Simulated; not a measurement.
# Ir (Fm-3m): settings compared, part 2 of 2

Earlier steps stand in the parts before.

### 4 Density of states, r2SCAN0+D4

input.yaml reads:

```yaml
crystal:
  lattice:
    - [0.0, 1.9156, 1.9156]
    - [1.9156, 0.0, 1.9156]
    - [1.9156, 1.9156, 0.0]
  atoms:
    - { symbol: Ir, position: [0.0, 0.0, 0.0] }
hamiltonian:
  xc: r2scan0
  pseudopotentials: { kind: paw }
  dispersion: d4
kpoints:
  mp_grid: { grid: [6, 6, 6] }
scf:
  occupations: { method: gaussian, width: 0.1 }
  n_extra_bands: 6
output:
  forces: true
  stress: true
  eigenvalues: true
  dos: { projected: false, de: 0.05 }
```

Potentials or basis: built-in PAW.

Run with:

```sh
dft run input.yaml --threads 2 --pin off --max-ram 5632MiB --backend cpu --events-out ev --progress --plain --runs-dir out
```

Output:

```text
Warning: output.stress: scf.convergence.dr2_threshold = 1e-7 eV (the SCF's general default) is looser than the 1e-10 eV advised for a printed stress (1e-10 eV for each atom of the cell: 1). What an SCF threshold leaves in a stress goes as its square root, and in the free energy as the threshold itself, and one threshold admits the most on a small cell: of the crystals measured, under no hybrid functional and no lock of the moments, on runs that ended without the residual-converged pass, on stresses that held no estimate of that error, the worst erred by over 100 MPa in a component at 1e-7 eV an atom and by under 5 at 1e-10. Set scf.convergence.dr2_threshold to 1e-10 eV or tighter. The threshold is an SCF's pass mark: one that does not reach it within its budget of iterations ends unconverged, or closes short of it on a stop that the run arms, and scf.convergence.dr2_threshold's page says what that costs each kind of run
Warning: output.stress: scf.exx.energy_threshold = 1e-6 eV is looser than the 1e-8 eV advised for a stress under a hybrid functional (1e-8 eV for each atom of the cell: 1). Every SCF of the exchange loop can meet its threshold on dr2 while the loop round them stops early: no threshold on dr2 bounds what that leaves in the stress. Set scf.exx.energy_threshold to 1e-8 eV or tighter. The threshold is the loop's pass mark: a loop that does not reach it within its budget of cycles ends unconverged, and scf.exx.energy_threshold's page has the law
Warning: RAYON_NUM_THREADS=2 ignored (pool sized by the plan → 2); use --threads N
scf.n_extra_bands = 6 over 9 filled bands (N_el = 17.0): the run solves 15 bands
Engine: dft, aarch64-unknown-linux-gnu
Pseudopotentials: kind: paw
Pseudopotential: Ir, paw, valence charge 17, recommended cutoff 500 eV (meta_gga), Ir.paw
Functional definition: r2SCAN0
  parameter a = 0.25
  parameter k0 = 0.174
  parameter k1 = 0.065
  parameter a1 = 4.9479
  exchange = (1 - a)*r2scan_x(k0 = k0, k1 = k1, a1 = a1) + a*exact_x
  correlation = r2scan_c
Crystal: 1 atoms, lattice volume = 14.059 Å³
Basis set: ecut = 500 eV, 339 PW (Γ), exchange–correlation on 80×80×80 points (64 copies of the dense FFT grid, shifted against one another)
Bands: 15, of which v1, the nominal top of the filled ones, is band 9 counted from 1 (8 counted from 0)
Symmetry: 48 space group operations
Space group: Fm-3m (ITA 225), of the structure as read, at distance tolerance 2.4e-5 Å
k-points: 16 of 216
Non-local potential: Ir, projectors of the file, l = 0: 3, l = 1: 2, l = 2: 2, l = 3: 1
PAW form: soft (Blöchl's): semilocal exchange-correlation on the pseudo side does not see the compensation charge
PAW frozen core: Ir, regenerated for the run's functional, and the local potential with it (the file was generated under x = pbe(κ = 0.804, μ = 0.2195149727645171), c = pbe(β = 0.06672455060314922))
PAW one-centre angular grid: Ir, 590 points (default); XC on 160 Gauss nodes
Initial density: superposition of atomic densities (neutral atoms: chi_scale 0, normalization atom), corrected by the library's trained network
Initial wavefunctions: pseudopotential atomic-orbital guess
Functional: x = r2scan, c = r2scan; τ floored in thin density (d = 2e-4 eV/Å³), warm-up for x = 0.75 r2scan + 0.25 exact, c = r2scan; τ floored in thin density (d = 2e-4 eV/Å³)
SCF iter   1: F=—  HF=-11949.011735 eV  |F-HF|=—  |Δ(HF+E_count)|=         —  Δρ=1.04e-2  dr2=3.16e-3  dr2_τ=2.90e-2  ethr=1.77e-3  ⟨swp⟩=7.2  Hψ=1033  notcnv=0
preconditioner: auto → none  [insulator: Δε(μ)=0.263 eV  Ē_g=19.255 eV  σ=0.100 eV  W_gap=0.85  n_scr=0 (ndim 8)  ℏωp=29.7 eV  f_vac=0.000  D(μ)=1.33/eV (n_scr^D=14)]
SCF iter   2: F=—  HF=-11949.038450 eV  |F-HF|=—  |Δ(HF+E_count)|=   2.67e-2  Δρ=5.14e-3  dr2=9.41e-4  dr2_τ=1.69e-4  ethr=1.86e-5  ⟨swp⟩=3.1  Hψ=521  notcnv=0  defer=1
SCF iter   3: F=—  HF=-11949.039054 eV  |F-HF|=—  |Δ(HF+E_count)|=   6.04e-4  Δρ=1.37e-3  dr2=2.46e-4  dr2_τ=7.38e-5  ethr=5.54e-6  ⟨swp⟩=3.1  Hψ=455  notcnv=0  defer=1
[... 25 lines left out ...]
SCF iter   4: F=-11945.013079 eV  HF=-11945.013080 eV  |F-HF|=9.90e-7  |Δ(HF+E_count)|=   4.30e-4  Δρ=4.56e-4  dr2=1.32e-5  dr2_τ=1.56e-6  ethr=4.23e-11  ⟨swp⟩=4.9  Hψ=892  notcnv=0  defer=1
SCF 3 stopped early in 4 iterations: F = -11945.013079 eV  dr2 = 1.32e-5
hybrid outer 2: dexx = +5.294e-4 eV, tail = 6.44e-4 eV, Δε = 7.12e-2 eV (about 1.01e-2 eV left of the loop's levels)
Frozen-core exchange: fock
SCF iter   1: F=—  HF=-11945.012981 eV  |F-HF|=—  |Δ(HF+E_count)|=         —  Δρ=2.06e-4  dr2=6.62e-6  dr2_τ=4.93e-7  ethr=9.16e-7  ⟨swp⟩=2.3  Hψ=485  notcnv=0
preconditioner: auto → none  [insulator: Δε(μ)=0.663 eV  Ē_g=21.452 eV  σ=0.100 eV  W_gap=0.75  n_scr=0 (ndim 8)  ℏωp=29.7 eV  f_vac=0.000  D(μ)=1.01/eV (n_scr^D=14)]
SCF iter   2: F=—  HF=-11945.012981 eV  |F-HF|=—  |Δ(HF+E_count)|=   5.66e-7  Δρ=1.65e-5  dr2=4.85e-6  dr2_τ=4.07e-9  ethr=1.11e-8  ⟨swp⟩=2.7  Hψ=402  notcnv=0
SCF iter   3: F=—  HF=-11945.013112 eV  |F-HF|=—  |Δ(HF+E_count)|=   1.31e-4  Δρ=1.02e-4  dr2=1.07e-6  dr2_τ=3.06e-7  ethr=5.77e-11  ⟨swp⟩=4.1  Hψ=747  notcnv=0
SCF iter   4: F=—  HF=-11945.013112 eV  |F-HF|=—  |Δ(HF+E_count)|=   4.06e-7  Δρ=3.73e-6  dr2=9.22e-8  dr2_τ=4.48e-10  ethr=5.77e-11  ⟨swp⟩=3.9  Hψ=611  notcnv=0
SCF iter   5: F=—  HF=-11945.013112 eV  |F-HF|=—  |Δ(HF+E_count)|=   4.54e-7  Δρ=2.49e-5  dr2=2.31e-8  dr2_τ=6.11e-9  ethr=3.16e-12  ⟨swp⟩=4.1  Hψ=625  notcnv=0
SCF iter   6: F=-11945.013112 eV  HF=-11945.013112 eV  |F-HF|=1.82e-12  |Δ(HF+E_count)|=   4.42e-9  Δρ=1.82e-7  dr2=3.00e-9  dr2_τ=5.46e-12  ethr=3.16e-12  ⟨swp⟩=3.0  Hψ=516  notcnv=0
SCF 4 converged in 6 iterations: F = -11945.013112 eV  dr2 = 3.00e-9
  Residual-converged pass: ⟨swp⟩=2.0  Hψ=316  notcnv=0  max |occ|·‖R‖ = 2.4e-6 eV (tolerance 2.4e-6 eV)  dr2=3.00e-9  dr2_τ=5.35e-12  dr2_onsite=1.69e-13  max |Δocc| = 6.9e-15
hybrid outer 3: dexx = +5.189e-6 eV, tail = 5.61e-6 eV, Δε = 6.81e-3 eV (about 2.15e-4 eV left of the loop's levels)
Frozen-core exchange: fock
SCF iter   1: F=—  HF=-11945.013112 eV  |F-HF|=—  |Δ(HF+E_count)|=         —  Δρ=4.30e-6  dr2=7.53e-10  dr2_τ=1.47e-10  ethr=7.84e-10  ⟨swp⟩=3.7  Hψ=517  notcnv=0
preconditioner: auto → none  [insulator: Δε(μ)=0.661 eV  Ē_g=21.452 eV  σ=0.100 eV  W_gap=0.75  n_scr=0 (ndim 8)  ℏωp=29.7 eV  f_vac=0.000  D(μ)=1.01/eV (n_scr^D=14)]
SCF iter   2: F=-11945.013112 eV  HF=-11945.013112 eV  |F-HF|=1.82e-11  |Δ(HF+E_count)|=  1.29e-10  Δρ=6.95e-7  dr2=2.44e-10  dr2_τ=8.56e-12  ethr=2.96e-12  ⟨swp⟩=3.0  Hψ=435  notcnv=0
SCF 5 converged in 2 iterations: F = -11945.013112 eV  dr2 = 2.44e-10
  Residual-converged pass: ⟨swp⟩=2.0  Hψ=315  notcnv=0  max |occ|·‖R‖ = 2.3e-6 eV (tolerance 2.4e-6 eV)  dr2=2.44e-10  dr2_τ=8.73e-12  dr2_onsite=1.65e-13  max |Δocc| = 2.2e-15
hybrid outer 4: dexx = +7.835e-10 eV, tail = 5.14e-10 eV, Δε = 7.57e-5 eV (about 2.23e-5 eV left of the loop's levels), ΔF = 8.73e-32 eV/Å (tail 3.32e-32)
hybrid SCF converged: 4 outer / 16 inner (+8 warm-up), last move |dexx| = 7.84e-10 eV, tail = 5.14e-10 eV
Stability not checked: this state was not tested for a lower state beside it, because the functional holds exact exchange (a hybrid, or Hartree-Fock), whose exchange loop this test does not read (fock_operator; see scf.lower_state_search)
Free energy (F): -11945.013112 eV
Frozen-core exchange: fock
Harris-Foulkes:  -11945.013112 eV  (|F-HF|=1.82e-11)
Internal energy: -11945.008080 eV  (E = F + TS)
E sigma→0 (E₀):  -11945.010596 eV
Entropy (-TS):   -0.005032 eV (-5.032 meV/atom)
Fermi energy:    24.864672 eV
--- Per-component energies (eV) ---
  E_band       = -138.039955
  E_kinetic    = 622.584854
  E_local      = -1053.413740  (includes V_loc(G=0)·N_el)
  E_nonlocal   = 74.259189
  E_hartree    = 404.681778
  E_xc         = -197.918393
  E_vxc        = -255.338425  (∫ρ·V_xc dr)
  E_exx        = -63.944929  (= α·E_x^exact, valence–valence)
  E_paw        = -9238.365554  (= ΣΔE_a)
  E_vpaw       = -222.400846  (= ΣTr[D̂ρ^β])
  E_aug_tail   = -0.000015  (compensation charges beyond the density's cutoff)
  E_vtau       = 14.795353  (kinetic-family band-sum trace: ∫τ·v_τ [+ j·A + Jᵃ·Aᵃ] dr)
  E_ewald      = -2490.067375
  E_disp       = -0.392674  (pairwise vdW)
  E_core_change = -2.431221  (= ΣΔE_core)
  E_smearing   = -0.005032  (= −TS)
  E_closure    = 0.000000  (closes the sum)
  Σ components = -11945.013112   (vs F -11945.013112, Δ=1.82e-12)
--- Forces (eV/Å), atoms counted from 1 ---
  atom   1  Ir     0.00000000     0.00000000     0.00000000
  max |Σ_I F_I| component: 6.57e-32 eV/Å
--- Stress (GPa, compression-positive) ---
      -10.027687       0.000000       0.000000
        0.000000     -10.027687       0.000000
        0.000000       0.000000     -10.027687
  P = ⅓ Tr σ = -10.0277 GPa (-100.277 kbar)
--- Band table (eV; the first three rows and the last of 16) ---
  k-point 0: bands = ["-73.7083", "-28.2491", "-28.2491", "-28.2491", "12.4400", "20.4046", "20.4046", "20.4046", "23.2834", "23.2834", "40.8952", "46.8945", "46.8945", "46.8945", "53.0648"]
  k-point 1: bands = ["-73.6851", "-28.5099", "-28.2834", "-28.2834", "13.7639", "19.8944", "20.8785", "20.8785", "23.2831", "23.2831", "42.7151", "43.5380", "49.0384", "49.0384", "54.4765"]
  k-point 2: bands = ["-73.6392", "-29.0188", "-28.3568", "-28.3568", "15.6008", "20.5411", "20.5411", "21.1055", "25.4778", "25.4778", "38.6687", "42.5645", "50.2217", "50.2217", "53.3993"]
  k-point 15: bands = ["-73.5863", "-29.0677", "-28.7774", "-28.6335", "16.9789", "17.7584", "21.5377", "23.6906", "27.7834", "33.7517", "35.8298", "37.8498", "40.7437", "52.5192", "53.9484"]
```

Wall time 6.2 s (2 threads of Arm Neoverse V2, shared host); peak memory 0.6 GiB.

What came out:

```
Free energy                          : -11945.0131 eV
Pressure                             : -10.0 GPa
Band gap on the k mesh               : none (metal or under the smearing width)
Density of states at the Fermi level : 0.54 states/eV per cell
```

Levels at points of the mesh, in eV from the Fermi level:
```csv
k point,band 6,band 7,band 8,band 9,band 10,band 11
"(0.00, 0.00, 0.00)",-4.46,-4.46,-4.46,-1.58,-1.58,16.03
"(0.00, 0.00, -0.50)",-4.72,-4.72,-0.56,2.12,2.12,9.77
"(0.00, -0.50, -0.50)",-8.43,1.59,2.76,2.84,2.84,13.35
```

States per cell in windows of 0.5 eV (zero at the Fermi level; states under -8 eV left out):
```
from (eV)  total
     -8.0   0.58
     -7.5   0.55
     -7.0   0.46
     -6.5   0.40
     -6.0   0.49
     -5.5   0.36
     -5.0   0.40
     -4.5   0.89
     -4.0   0.63
     -3.5   0.63
     -3.0   0.43
     -2.5   0.40
     -2.0   0.45
     -1.5   0.37
     -1.0   0.29
     -0.5   0.28
      0.0   0.29
      0.5   0.33
      1.0   0.36
      1.5   0.43
      2.0   0.35
      2.5   0.22
      3.0   0.12
      3.5   0.13
      4.0   0.14
      4.5   0.13
      5.0   0.13
      5.5   0.13
      6.0   0.13
      6.5   0.12
      7.0   0.10
      7.5   0.08
```

Caveat: the k mesh is coarse (spacing up to 0.47 Å⁻¹), so the values aren't converged, least of all with exact exchange; pairwise dispersion overbinds metals, which lowers pressure and volume; the PAW data sets come from PBE, with cores solved anew for the run's functional, which leaves a small shift of forces and pressure; the thresholds are loose for stress. The run has no spin-orbit coupling, so splittings on Ir are missing.

### 5 Overview

| task | level | spin | k mesh | cutoff (eV) | smearing | atoms under strain | points for each segment of the path | mesh quality | gap on the mesh (eV) | pressure (GPa) |
| --- | --- | --- | --- | --- | --- | --- | --- | --- | --- | --- |
| elastic constants | PBEsol | off | 9 × 9 × 9 | 420 | fermi-dirac 0.05 eV | relaxed | - | not flagged | none | -0.8 |
| band structure | r2SCAN | SOC, no magnetisation | 9 × 9 × 9 | 500 | fermi-dirac 0.05 eV | - | 14 | not flagged | none | 4.0 |
| density of states | r2SCAN0+D4 | off | 6 × 6 × 6 | 500 | gaussian 0.1 eV | - | - | coarse | none | -10.0 |

Alike in all rows: potentials or basis built-in PAW; cell as given.

Caveats: some runs use coarse meshes; the PAW data sets come from PBE, with cores solved anew for the run's functional, which leaves a small shift of forces and pressure; elastic constants of metals need much finer meshes, so these are rough (some runs); pairwise dispersion overbinds metals, which lowers pressure and volume (some runs); the thresholds are loose for stress (some runs).

Absolute energies hang on the potentials; compare differences alone.
